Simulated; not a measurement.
Here is a calculation.

input.yaml

```yaml
crystal:
  lattice:
    - [0.0, 2.23455, 2.23455]
    - [2.23455, 0.0, 2.23455]
    - [2.23455, 2.23455, 0.0]
  atoms:
    - { symbol: Nb, position: [0.0, 0.0, 0.0] }
    - { symbol: C, position: [0.5, 0.5, 0.5] }
hamiltonian:
  xc: pbe
  pseudopotentials: { kind: paw }
kpoints:
  mp_grid: { grid: [10, 10, 10] }
scf:
  occupations: { method: fermi_dirac, width: 0.05 }
output:
  forces: true
  stress: true
  eigenvalues: true
```

Potentials or basis: built-in PAW.

Launch:

```bash
$ dft run input.yaml --threads 1 --pin off --max-ram 2560MiB --backend cpu --events-out ev --progress --plain --runs-dir out
```

Question: Predict the pressure.

Answer: 3.2 GPa.

Question: What does it give for the band gap on the k mesh?

Answer: None (metal or under the smearing width).

Time and hardware: a run of the PBE single point behind this (2 atoms in its input) took 1 s (wall time) on one thread of Intel Xeon at 2.3 GHz, with a peak memory of 0.31 GiB. The host was shared, and the program was a development build.
